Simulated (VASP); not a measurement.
Crystal: MgO2.

```
Mg O
1.0
     4.82861    0.00000    0.00000
     0.00000    4.82861    0.00000
     0.00000    0.00000    4.82861
Mg O
4 8
Direct
  0.00000 0.00000 0.00000
  0.50000 0.00000 0.50000
  0.50000 0.50000 0.00000
  0.00000 0.50000 0.50000
  0.58942 0.91058 0.08942
  0.91058 0.08942 0.58942
  0.08942 0.58942 0.91058
  0.41058 0.41058 0.41058
  0.58942 0.58942 0.58942
  0.91058 0.41058 0.08942
  0.08942 0.91058 0.41058
  0.41058 0.08942 0.91058
```

The cell is a database's computed one.

```yaml
Program: VASP 6.6.1
Task: relaxation of cell and atoms
Functional: PBE
Potentials_or_basis: VASP PAW PBE potentials, release 64 (Mg_sv_GW, O_GW)
Cutoff: 680 eV
k_mesh: 6 × 6 × 6
Occupations: fermi-dirac, width 0.05 eV
Spin: no spin polarisation
```

At the start: pressure 4.9 GPa; volume 9.38 Å³/atom.

Question: Where does the relaxation end?

Answer: Over 5 steps the energy falls by 5.1 meV/atom and the volume is 9.72 Å³/atom (+3.6 %); space group Pa-3 (No. 205, to 0.05 Å).

Step by step:
```tsv
step	energy change (eV)	largest force (eV/Å)	pressure (GPa)	volume (Å³)
1	0.0000	0.0307	4.90	112.58
2	-0.0546	0.2234	-1.10	117.32
3	-0.0574	0.1890	-0.07	116.43
4	-0.0576	0.1888	0.13	116.81
5	-0.0608	0.0002	0.02	116.62
```

Final structure:
```cif
data_structure
_symmetry_space_group_name_H-M 'P 1'
_symmetry_Int_Tables_number 1
_cell_length_a 4.8857
_cell_length_b 4.8857
_cell_length_c 4.8857
_cell_angle_alpha 90.000
_cell_angle_beta 90.000
_cell_angle_gamma 90.000
_cell_volume 116.62
loop_
_atom_site_label
_atom_site_type_symbol
_atom_site_fract_x
_atom_site_fract_y
_atom_site_fract_z
_atom_site_occupancy
Mg1 Mg 0.00000 0.00000 0.00000 1
Mg2 Mg 0.50000 0.00000 0.50000 1
Mg3 Mg 0.50000 0.50000 0.00000 1
Mg4 Mg 0.00000 0.50000 0.50000 1
O1 O 0.58874 0.91126 0.08874 1
O2 O 0.91126 0.08874 0.58874 1
O3 O 0.08874 0.58874 0.91126 1
O4 O 0.41126 0.41126 0.41126 1
O5 O 0.58874 0.58874 0.58874 1
O6 O 0.91126 0.41126 0.08874 1
O7 O 0.08874 0.91126 0.41126 1
O8 O 0.41126 0.08874 0.91126 1
```

Cost: the PBE cell relaxation behind this (12 atoms in its input) took 13 min (wall time) on one MPI rank of Intel Xeon Platinum 8259CL (Skylake/Cascade Lake). Command: `mpirun -np 1 vasp_std > vasp.out`. The host was shared, so the time is rough.
